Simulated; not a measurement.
## How much do the gradients of ZnS with Te replacing S depend on the method?

Cell: a supercell of ZnS (space group P6_3mc) built from an entry of the Crystallography Open Database (COD), with the ions relaxed around the defect (PBE).

Space group P3m1 (No. 156); a = 7.6454, c = 12.5200 Å, γ = 120.00°.

```
site  Wyckoff  site symmetry       x       y       z
 Zn1       1a            3m.  0.0000  0.0000  0.9801
 Zn2       3d            .m.  0.0006  0.5003  0.0000
 Zn5       1a            3m.  0.0000  0.0000  0.4986
 Zn6       3d            .m.  0.9992  0.4996  0.5027
 Zn9       3d            .m.  0.1782  0.3564  0.2565
Zn11       1c            3m.  0.6667  0.3333  0.2525
Zn13       3d            .m.  0.3351  0.1676  0.7474
Zn14       1b            3m.  0.3333  0.6667  0.7510
  Te       1a            3m.  0.0000  0.0000  0.1839
 S18       3d            .m.  0.9980  0.4990  0.1872
 S21       1a            3m.  0.0000  0.0000  0.6862
 S22       3d            .m.  0.0012  0.5006  0.6878
 S25       3d            .m.  0.1683  0.3366  0.4418
 S27       1c            3m.  0.6667  0.3333  0.4393
 S29       3d            .m.  0.3393  0.1697  0.9332
 S30       1b            3m.  0.3333  0.6667  0.9382
```

One atom of each set is listed.

First run. All values are calculated (DFT, PBE, plane waves and PAW, scalar-relativistic, 420 eV cutoff, Γ-centred 3×3×2 k-points, Fermi–Dirac smearing 0.01 eV), not measured.

| site | V_zz (10²¹ V/m²) | η |
| --- | --- | --- |
| Zn1 | 1.35 | 0.00 |
| Zn5 | 0.45 | 0.00 |
| Zn6 | -0.20 | 0.60 |
| Zn9 | 0.63 | 0.52 |
| Zn11 | -0.16 | 0.00 |
| Zn13 | 0.48 | 0.05 |
| Te | 4.08 | 0.00 |
| S18 | -2.99 | 0.55 |
| S21 | -0.036 | 0.00 |
| S22 | -0.60 | 0.68 |
| S25 | -1.04 | 0.81 |
| S27 | 0.33 | 0.00 |
| S29 | -1.36 | 0.93 |
| S30 | 0.26 | 0.00 |

Second run. The same atoms and settings, except that the functional is r2SCAN and the cutoff is 500 eV.

Problem. Given the first result, estimate the second.

Solution. 

| site | V_zz | η | change of V_zz |
| --- | --- | --- | --- |
| Zn1 | 1.37 | 0.00 | +0.02 |
| Zn5 | 0.47 | 0.00 | +0.02 |
| Zn6 | -0.21 | 0.56 | -0.01 |
| Zn9 | 0.64 | 0.53 | +0.01 |
| Zn11 | -0.15 | 0.00 | +0.01 |
| Zn13 | 0.48 | 0.02 | 0.00 |
| Te | 3.83 | 0.00 | -0.25 |
| S18 | -2.91 | 0.55 | +0.08 |
| S21 | -0.080 | 0.00 | -0.04 |
| S22 | -0.61 | 0.64 | -0.01 |
| S25 | -1.03 | 0.80 | +0.01 |
| S27 | 0.32 | 0.00 | -0.01 |
| S29 | -1.33 | 0.93 | +0.03 |
| S30 | 0.28 | 0.00 | +0.02 |

The largest change of V_zz is on Te, from 4.08 to 3.83. In per cent, |V_zz| changes by +1 to +2 on Zn, -6 on Te, -3 to +1 on S (all sites that start above 0.5). The table leaves out 2 of the 16 sites, with |V_zz| up to 0.35; their tensors move by 0.01 at most along any direction. The statements above cover all sites.

The defect repeats with the cell of 32 atoms, so it feels its images: sites between two images don't show the values beside a lone defect, and zeros or small values of η there can come from the images' arrangement. S and Zn carry a gradient in the pure host already, so the values there aren't the defect's effect alone. The relaxation keeps the site symmetry 3m of the start, so the impurity can move only along its axis; a start off the site could end lower. Without spin–orbit coupling the gradients at and beside Te can be off by some per cent, at some sites by more.
For the second run: With these PAW files V_zz is typically within 2 to 3 % of all-electron values, but misses above 10 % occur on Zn.

Of two timed runs behind this (inputs of 32 atoms), the shorter needed 89 s of wall time and the longer 1.8 min, on one thread of AMD EPYC 9R45 (Zen 5). Launch command: `dft run input.yaml --threads 1 --pin off --max-ram 3072MiB --backend cpu --events-out ev --progress --plain --runs-dir out`. The machines were shared, and the program was a development build.
